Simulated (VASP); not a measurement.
# TaS2 (R3m) in VASP: further runs, part 2 of 3

VASP 6.6.1. The steps go on from the part before.

## 4. Optical spectrum, PBE

Contents of INCAR:

```
SYSTEM = TaS2
PREC = Accurate
ENCUT = 520
EDIFF = 1E-6
ISMEAR = 0
SIGMA = 0.02
LREAL = .FALSE.
LASPH = .TRUE.
NELM = 100
ALGO = Normal
ISIF = 2
LWAVE = .FALSE.
LCHARG = .FALSE.
GGA = PE
LOPTICS = .TRUE.
NBANDS = 36
NEDOS = 1000
CSHIFT = 0.1
```

Contents of KPOINTS:

```
regular mesh
0
G
  9 9 9
  0 0 0
```

Contents of POSCAR:

```
TaS2
1.0
    1.6688130158      0.9634896439      6.3284135830
   -1.6688130158      0.9634896439      6.3284135830
    0.0000000000     -1.9269792878      6.3284135830
Ta S
1 2
Direct
    0.1667489900      0.1667489900      0.1667489900
    0.4184459300      0.4184459300      0.4184459300
    0.5818050800      0.5818050800      0.5818050800
```

Potentials or basis: VASP PAW PBE potentials, release 64 (Ta_pv, S).

Started as:

```console
$ cat potpaw_PBE.64/Ta_pv/POTCAR potpaw_PBE.64/S/POTCAR > POTCAR
$ mpirun -np 1 vasp_std > vasp.out
```

OUTCAR:

```text
SYSTEM = TaS2
   PREC = Accurate
   ENCUT = 520
   EDIFF = 1E-6
   ISMEAR = 0
   LREAL = .FALSE.
   LASPH = .TRUE.
   NELM = 100
   ISIF = 2
   GGA = PE

 ion  position               nearest neighbor table
   1  0.167  0.167  0.167-   2 2.47   2 2.47   2 2.47   3 2.47   3 2.47   3 2.47
   2  0.418  0.418  0.418-   1 2.47   1 2.47   1 2.47
   3  0.582  0.582  0.582-   1 2.47   1 2.47   1 2.47

  LATTYP: Found a trigonal (rhomboedric) cell.
 ALAT       =     6.6152904436
 COS(alpha) =     0.8727237066

  Lattice vectors:

 A1 = (   1.6688130158,   0.9634896439,   6.3284135830)
 A2 = (  -1.6688130158,   0.9634896439,   6.3284135830)
[... 859 lines left out ...]
     1.41954     0.45719     0.45719     4.94682     0.00000     0.00000    -0.00000
     2.12931     2.67999     2.67999     0.82248     0.00000     0.00000     0.00000
     2.83908     5.77964     5.77964     0.89605     0.00000     0.00000     0.00000
     3.54885    11.23757    11.23757     4.27191    -0.00000    -0.00000     0.00000
[... 92 lines left out ...]
    69.55746     0.00047     0.00047     0.00048    -0.00000    -0.00000    -0.00000
    70.26723     0.00045     0.00045     0.00046    -0.00000    -0.00000    -0.00000

  frequency dependent      REAL DIELECTRIC FUNCTION (independent particle, no local field effects) density-density
     E(ev)        X           Y           Z          XY          YZ          ZX
  --------------------------------------------------------------------------------------------------------------
     0.00000     9.45354     9.45354    11.01067     0.00000     0.00000    -0.00000
     0.70977     9.77311     9.77311    13.42583     0.00000     0.00000    -0.00000
     1.41954    10.58908    10.58908     4.39813     0.00000    -0.00000     0.00000
     2.12931    11.10487    11.10487     6.00094     0.00000     0.00000     0.00000
     2.83908    13.42874    13.42874     8.36694     0.00000     0.00000     0.00000
     3.54885     9.51221     9.51221     9.43010    -0.00000    -0.00000    -0.00000
[... 92 lines left out ...]
    69.55746     0.87432     0.87432     0.87120     0.00000    -0.00000    -0.00000
    70.26723     0.87758     0.87758     0.87452     0.00000    -0.00000    -0.00000

  frequency dependent IMAGINARY DIELECTRIC FUNCTION (independent particle, no local field effects) current-current
     E(ev)      X         Y         Z        XY        YZ        ZX
  --------------------------------------------------------------------------------------------------------------
     0.00000    23.82352    23.82352    28.33952    -0.00000     0.00000     0.00000
     0.70977     2.58749     2.58749     4.91682    -0.00000     0.00000     0.00000
     1.41954     1.80751     1.80751     5.43349    -0.00000     0.00000     0.00000
     2.12931     3.62805     3.62805     1.29089    -0.00000     0.00000     0.00000
     2.83908     6.64983     6.64983     1.41413     0.00000     0.00000     0.00000
     3.54885    11.69591    11.69591     4.73723     0.00000    -0.00000     0.00000
[... 92 lines left out ...]
    69.55746     0.00011     0.00011     0.00011     0.00000     0.00000    -0.00000
    70.26723     0.00010     0.00010     0.00010     0.00000     0.00000    -0.00000

  frequency dependent      REAL DIELECTRIC FUNCTION (independent particle, no local field effects) current-current
     E(ev)        X           Y           Z          XY          YZ          ZX
  --------------------------------------------------------------------------------------------------------------
     0.00000     9.42928     9.42928    10.91616    -0.00000    -0.00000     0.00000
     0.70977     9.73603     9.73603    13.06145    -0.00000    -0.00000     0.00000
     1.41954    10.51703    10.51703     3.68343     0.00000     0.00000    -0.00000
     2.12931    10.83758    10.83758     5.92041     0.00000    -0.00000    -0.00000
     2.83908    13.01411    13.01411     8.29872     0.00000    -0.00000    -0.00000
     3.54885     8.88169     8.88169     9.17927     0.00000     0.00000    -0.00000
[... 92 lines left out ...]
    69.55746     0.87434     0.87434     0.87121    -0.00000    -0.00000     0.00000
    70.26723     0.87759     0.87759     0.87453    -0.00000    -0.00000     0.00000
```

OSZICAR:

```text
N       E                     dE             d eps       ncg     rms          rms(c)
DAV:   1     0.170544342122E+03    0.17054E+03   -0.99764E+03  6120   0.578E+02
DAV:   2    -0.156903799213E+02   -0.18623E+03   -0.17629E+03  7116   0.191E+02
DAV:   3    -0.247128723959E+02   -0.90225E+01   -0.89122E+01  7792   0.403E+01
DAV:   4    -0.247908750404E+02   -0.78003E-01   -0.77963E-01  7104   0.388E+00
DAV:   5    -0.247916957771E+02   -0.82074E-03   -0.82071E-03  7128   0.411E-01    0.191E+01
DAV:   6    -0.233326972170E+02    0.14590E+01   -0.38553E+00  7332   0.741E+00    0.962E+00
DAV:   7    -0.232242621327E+02    0.10844E+00   -0.38072E-01  6516   0.249E+00    0.476E+00
DAV:   8    -0.232145736471E+02    0.96885E-02   -0.12491E-01  7164   0.134E+00    0.764E-01
DAV:   9    -0.232110338649E+02    0.35398E-02   -0.11527E-02  6688   0.499E-01    0.246E-01
DAV:  10    -0.232111557150E+02   -0.12185E-03   -0.17187E-03  7300   0.146E-01    0.123E-01
DAV:  11    -0.232111503730E+02    0.53420E-05   -0.11929E-04  6788   0.439E-02    0.456E-02
DAV:  12    -0.232111873377E+02   -0.36965E-04   -0.35490E-05  6748   0.238E-02    0.152E-02
DAV:  13    -0.232111862920E+02    0.10458E-05   -0.35775E-06  7456   0.813E-03    0.531E-03
DAV:  14    -0.232111868458E+02   -0.55388E-06   -0.10875E-06  6736   0.373E-03
   1 F= -.23211187E+02 E0= -.23210795E+02  d E =-.784441E-03
 imaginary and real dielectric function
```

stdout:

```text
POSCAR found type information on POSCAR TaS
 POSCAR found :  2 types and       3 ions
 scaLAPACK will be used
 LDA part: xc-table for (Slater+PW92), standard interpolation
 POSCAR, INCAR and KPOINTS ok, starting setup
 FFT: planning ... GRIDC
 FFT: planning ... GRID_SOFT
 FFT: planning ... GRID
 WAVECAR not read
 entering main loop
 optical routines
 imaginary and real dielectric function
 recalculating local potential from charge density
 direction            1
 direction            2
 direction            3
```

Run time: 5.2 min. Hardware: 1 thread of Intel Xeon Platinum 8488C (Sapphire Rapids), shared host; peak memory 0.5 GiB.

Results:

```yaml
Free_energy: -23.2112 eV
Pressure: 1.3 GPa
Largest_force: 0.200 eV/Å
Band_gap_on_the_k_mesh: none (metal or under the smearing width)
```

Forces on the atoms (eV/Å):
```
Ta   0.000  0.000  0.002
S    0.000  0.000 -0.200
S    0.000  0.000  0.198
```

Stress tensor (GPa, compression positive):
```
0.70 0.00 0.00
0.00 0.70 0.00
0.00 0.00 2.61
```

Dielectric function (mean over the directions given):
```csv
energy (eV),real part,imaginary part
0.28,10.09,0.09
0.78,11.32,0.86
1.28,8.84,3.01
1.77,9.69,1.89
2.27,9.54,1.64
2.77,12.08,3.80
3.26,11.56,6.36
3.76,8.78,6.90
4.26,7.23,6.28
4.76,9.92,10.07
5.32,5.28,10.74
5.82,3.27,11.04
6.32,1.48,8.64
6.81,1.49,7.62
7.31,-0.70,7.85
7.81,-0.13,6.01
8.30,-0.18,6.34
8.80,-1.74,5.68
9.30,-0.87,4.94
9.79,-2.01,3.75
10.36,-1.31,3.90
10.86,-1.42,3.29
11.36,-1.29,3.07
11.85,-1.08,2.94
12.35,-1.04,2.99
12.85,-1.47,2.44
13.34,-1.36,2.39
13.84,-1.33,2.11
14.34,-1.64,1.67
14.83,-1.26,1.32
15.40,-1.01,1.03
15.90,-0.97,1.06
16.40,-0.86,0.87
16.89,-0.79,0.65
17.39,-0.65,0.63
17.89,-0.61,0.59
18.38,-0.47,0.42
18.88,-0.35,0.34
19.38,-0.28,0.32
19.94,-0.17,0.23
```

Caveat: spectra need much finer meshes, so this one isn't converged; independent-particle spectra lack excitons; the intraband (Drude) part of a metal's response may be missing.

## 5. Density of states, PBE

POSCAR is that of step 4.

Contents of INCAR.step1:

```
PREC = Accurate
ENCUT = 520
EDIFF = 1E-6
ISMEAR = 0
SIGMA = 0.02
LREAL = F
LASPH = T
NELM = 100
ALGO = Fast
ISIF = 2
LWAVE = F
LCHARG = T
LMAXMIX = 4
GGA = PE
```

Contents of KPOINTS.step1:

```
regular mesh
0
Gamma
  9 9 9
```

Contents of INCAR.step2:

```
PREC = Accurate
ENCUT = 520
EDIFF = 1E-6
ISMEAR = -5
SIGMA = 0.02
LREAL = F
LASPH = T
NELM = 100
ALGO = Fast
ISIF = 2
LWAVE = F
LCHARG = F
LMAXMIX = 4
GGA = PE
LORBIT = 11
NEDOS = 2001
ICHARG = 11
```

Contents of KPOINTS.step2:

```
regular mesh
0
Gamma
  14 14 14
```

Started as:

```console
$ cat potpaw_PBE.64/Ta_pv/POTCAR potpaw_PBE.64/S/POTCAR > POTCAR
$ cp INCAR.step1 INCAR
$ cp KPOINTS.step1 KPOINTS
$ mpirun -np 1 vasp_std > vasp.out
$ cp INCAR.step2 INCAR
$ cp KPOINTS.step2 KPOINTS
$ mpirun -np 1 vasp_std > vasp.out
```

It took 7.9 min on 1 thread of Intel Xeon Platinum 8488C (Sapphire Rapids), shared host; peak memory 0.53 GiB.

Results (log left out):

| Property | Result |
| --- | --- |
| Valence electrons inside the program's atomic spheres | Ta 8.80; S 3.74 |

Levels at points of the mesh, in eV from the Fermi level:
```
           k point  band 7  band 8  band 9  band 10  band 11  band 12  band 13  band 14  band 15
(0.00, 0.00, 0.00)   -2.49   -2.49   -1.37    -1.37    -0.51     0.75     3.22     3.22     3.43
(0.50, 0.00, 0.00)   -4.37   -3.94   -2.98    -1.32    -1.24    -0.29     3.62     3.94     4.58
(0.50, 0.50, 0.00)   -4.49   -3.68   -2.91    -1.77    -1.38    -0.23     3.58     3.97     4.27
(0.50, 0.50, 0.50)   -2.50   -2.50   -2.30    -1.34    -1.34     1.57     3.27     3.29     3.33
```

States per cell in windows of 1 eV (zero at the Fermi level; states under -8 eV left out):
```csv
from (eV),total,Ta1_d,S2_p,S3_p,Ta1_p,Ta1_s,S3_s
-8.0,0.00,0.00,0.00,0.00,0.00,0.00,0.00
-7.0,0.00,0.00,0.00,0.00,0.00,0.00,0.00
-6.0,1.45,0.14,0.22,0.22,0.02,0.11,0.01
-5.0,2.18,0.30,0.36,0.36,0.04,0.07,0.03
-4.0,2.24,0.34,0.39,0.39,0.05,0.04,0.03
-3.0,3.06,0.60,0.60,0.60,0.07,0.01,0.01
-2.0,2.79,0.32,0.65,0.66,0.07,0.00,0.01
-1.0,1.28,0.46,0.14,0.14,0.03,0.00,0.00
0.0,0.96,0.48,0.06,0.06,0.01,0.01,0.00
1.0,0.06,0.03,0.01,0.01,0.00,0.00,0.00
2.0,0.66,0.35,0.04,0.04,0.00,0.01,0.00
3.0,3.72,2.15,0.23,0.23,0.02,0.03,0.02
4.0,1.63,0.83,0.09,0.08,0.01,0.01,0.02
5.0,0.00,0.00,0.00,0.00,0.00,0.00,0.00
```

Caveat: tetrahedron occupations give inexact forces and stress in metals. Spin-orbit coupling is left out, which matters for the levels of Ta.

## 6. Electric field gradients, PBE

Contents of INCAR:

```
SYSTEM = TaS2
ALGO = Normal ; EDIFF = 1E-8
ENCUT = 520 ; GGA = PE
ISIF = 2 ; ISMEAR = 0
LASPH = .True. ; LCHARG = .False.
LEFG = .True. ; LREAL = .False.
LWAVE = .False. ; NELM = 80
PREC = Accurate ; SIGMA = 0.02
```

Contents of KPOINTS:

```
k-points
0
Gamma
  9 9 9
  0 0 0
```

POSCAR is that of step 5.

Potentials or basis: VASP PAW PBE potentials, release 64 (Ta_pv, S).

Started as:

```console
$ cat potpaw_PBE.64/Ta_pv/POTCAR potpaw_PBE.64/S/POTCAR > POTCAR
$ mpirun -np 1 vasp_std > vasp.out
```

OUTCAR:

```text
SYSTEM = TaS2
   EDIFF = 1E-8
   ENCUT = 520
   GGA = PE
   ISIF = 2
   ISMEAR = 0
   LASPH = .True.
   LREAL = .False.
   NELM = 80
   PREC = Accurate

 ion  position               nearest neighbor table
   1  0.167  0.167  0.167-   2 2.47   2 2.47   2 2.47   3 2.47   3 2.47   3 2.47
   2  0.418  0.418  0.418-   1 2.47   1 2.47   1 2.47
   3  0.582  0.582  0.582-   1 2.47   1 2.47   1 2.47

  LATTYP: Found a trigonal (rhomboedric) cell.
 ALAT       =     6.6152904436
 COS(alpha) =     0.8727237066

  Lattice vectors:

 A1 = (   1.6688130158,   0.9634896439,   6.3284135830)
 A2 = (  -1.6688130158,   0.9634896439,   6.3284135830)
 A3 = (   0.0000000000,  -1.9269792878,   6.3284135830)

Analysis of symmetry for initial positions (statically):
=====================================================================
 Subroutine PRICEL returns:
 Original cell was already a primitive cell.

 Routine SETGRP: Setting up the symmetry group for a
 trigonal (rhombohedral) supercell.

 Subroutine GETGRP returns: Found  6 space group operations
 (whereof  6 operations were pure point group operations)
 out of a pool of 12 trial point group operations.

The static configuration has the point symmetry C_3v.

Analysis of symmetry for dynamics (positions and initial velocities):
=====================================================================
 Subroutine PRICEL returns:
 Original cell was already a primitive cell.

 Routine SETGRP: Setting up the symmetry group for a
 trigonal (rhombohedral) supercell.

 Subroutine GETGRP returns: Found  6 space group operations
 (whereof  6 operations were pure point group operations)
[... 589 lines left out ...]
     13       7.6842      0.00000
     14       8.0387      0.00000
     15       8.4635      0.00000

 [... further k-points ...]

------------------------ aborting loop because EDIFF is reached ----------------------------------------

  FORCE on cell =-STRESS in cart. coord.  units (eV):
  Direction    XX          YY          ZZ          XY          YZ          ZX
  --------------------------------------------------------------------------------------
  -------------------------------------------------------------------------------------
  Total        0.2647464      0.2647464      0.9909976      0.0000000      0.0000000      0.0000000
  in kB        6.9476794      6.9476794     26.0065262      0.0000000      0.0000000      0.0000000
  external PRESSURE =      13.3006283 kB  Pullay stress =       0.0000000 kB

 VOLUME and BASIS-vectors are now :
 -----------------------------------------------------------------------------
  energy-cutoff  :      520.00
  volume of cell :       61.05
      direct lattice vectors                 reciprocal lattice vectors
     1.668813016  0.963489644  6.328413583     0.299614154  0.172982312  0.052672495
    -1.668813016  0.963489644  6.328413583    -0.299614154  0.172982312  0.052672495
     0.000000000 -1.926979288  6.328413583     0.000000000 -0.345964625  0.052672495

 POSITION                                       TOTAL-FORCE (eV/Angst)
 -----------------------------------------------------------------------------------
      0.00000      0.00000      3.16577         0.000000     -0.000000      0.001576
      0.00000      0.00000      7.94430         0.000000      0.000000     -0.199716
      0.00000      0.00000     11.04571         0.000000      0.000000      0.198140
 -----------------------------------------------------------------------------------
    total drift:                               -0.000000      0.000000     -0.000127

  FREE ENERGIE OF THE ION-ELECTRON SYSTEM (eV)
  ---------------------------------------------------
  free  energy   TOTEN  =       -23.2111869137 eV

  energy  without entropy=      -23.2104026090  energy(sigma->0) =      -23.21079476

 Electric field gradients (V/A^2)
---------------------------------------------------------------------
 ion       V_xx      V_yy      V_zz      V_xy      V_xz      V_yz
---------------------------------------------------------------------
   1      79.511    79.511  -159.022    -0.000    -0.000     0.000
   2      19.987    19.987   -39.975     0.000     0.000     0.000
   3      19.746    19.746   -39.493    -0.000     0.000    -0.000
---------------------------------------------------------------------

 Electric field gradients after diagonalization (V/A^2)
 (convention: |V_zz| > |V_xx| > |V_yy|)
----------------------------------------------------------------------
 ion       V_xx      V_yy      V_zz     asymmetry (V_yy - V_xx)/ V_zz
----------------------------------------------------------------------
   1      79.511    79.511  -159.022       0.000
   2      19.987    19.987   -39.975       0.000
   3      19.746    19.746   -39.493       0.000
----------------------------------------------------------------------

           NMR quadrupolar parameters

 Cq : quadrupolar parameter    Cq=e*Q*V_zz/h
 eta: asymmetry parameters     (V_yy - V_xx)/ V_zz
 Q  : nuclear electric quadrupole moment in mb (millibarn)
----------------------------------------------------------------------
 ion       Cq(MHz)       eta       Q (mb)
----------------------------------------------------------------------
   1      -0.385       0.000       1.000
   2      -0.097       0.000       1.000
   3      -0.095       0.000       1.000
----------------------------------------------------------------------
```

Run time: 2.9 min. Hardware: 1 thread of Intel Xeon Platinum 8488C (Sapphire Rapids), shared host; peak memory 0.36 GiB.

Results:

```
Free energy            : -23.2112 eV
Pressure               : 1.3 GPa
Largest force          : 0.200 eV/Å
Band gap on the k mesh : none (metal or under the smearing width)
```

Forces on the atoms (eV/Å):
```
Ta   0.000  0.000  0.002
S    0.000  0.000 -0.200
S    0.000  0.000  0.198
```

Stress tensor (GPa, compression positive):
```
0.69 0.00 0.00
0.00 0.69 0.00
0.00 0.00 2.60
```

Levels at points of the mesh, in eV from the Fermi level:
| k point | band 8 | band 9 | band 10 | band 11 | band 12 | band 13 | band 14 | band 15 |
| --- | --- | --- | --- | --- | --- | --- | --- | --- |
| (0.00, 0.00, 0.00) | -2.44 | -1.33 | -1.33 | -0.47 | 0.80 | 3.26 | 3.26 | 3.47 |

Electric field gradients, principal values (V/Å²):
| atom | Vxx | Vyy | Vzz |
| --- | --- | --- | --- |
| 1 Ta | 79.511 | 79.511 | -159.022 |
| 2 S | 19.987 | 19.987 | -39.975 |
| 3 S | 19.746 | 19.746 | -39.493 |

Spin-orbit coupling is left out, which matters for the levels of Ta.

(Continued in part 3 of 3.)
